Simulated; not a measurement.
A run of the program is set up as follows.

The input input.yaml:

```yaml
crystal:
  lattice:
    - [-1.8135, 1.8135, 3.7275]
    - [1.8135, -1.8135, 3.7275]
    - [1.8135, 1.8135, -3.7275]
  atoms:
    - { symbol: Ta, position: [0.0, 0.0, 0.0] }
    - { symbol: Ni, position: [0.5, 0.5, 0.0], spin: 1.0 }
    - { symbol: Ni, position: [0.25, 0.75, 0.5], spin: 1.0 }
    - { symbol: Ni, position: [0.75, 0.25, 0.5], spin: 1.0 }
kpoints:
  mp_grid: { grid: [10, 10, 10] }
  band_path:
    path:
      - [0.0, 0.0, 0.0]
      - [0.5, -0.5, 0.0]
      - [0.5, -0.5, 0.1183504245]
      - [0.3091752122, -0.3091752122, 0.3091752122]
      - [0.0, 0.0, 0.0]
      - [0.5, 0.5, -0.5]
      - [0.6908247878, 0.3091752122, -0.3091752122]
      - [0.5, 0.0, 0.0]
    npoints: 8
scf:
  occupations: { method: fermi_dirac, width: 0.05 }
hamiltonian:
  xc: pbesol
  pseudopotentials: { kind: all_electron, datasets: crystal }
magnetization:
  spin_polarized: true
output:
  forces: true
  stress: true
  eigenvalues: true
```

Potentials or basis: all-electron PAW datasets made for the crystal.

Command:

```bash
$ dft run input.yaml --threads 4 --pin off --max-ram 12288MiB --backend cpu --events-out ev --progress --plain --runs-dir out
```

Problem. What does it give for the pressure?

Solution. -6.7 GPa.

Problem. Predict the band gap along the path.

Solution. None (metal or under the smearing width).

Problem. What does it give for the absolute moment?

Solution. 0.00 μB per cell.

Problem. What does it give for the net moment?

Solution. 0.00 μB per cell.

Stress tensor (GPa, compression positive):
```
-6.96  0.00  0.00
 0.00 -6.96  0.00
 0.00  0.00 -6.28
```

Caveat: spin-orbit coupling is left out, which moves the levels of the heavy elements; the starting moments weren't kept.

Time and hardware: the PBEsol band structure behind this (4 atoms in its input) took 3.9 min of wall time on 4 threads of Intel Xeon at 2.5 GHz (Skylake/Cascade Lake), with a peak memory of 2.1 GiB. The host was shared, and the program was a development build.
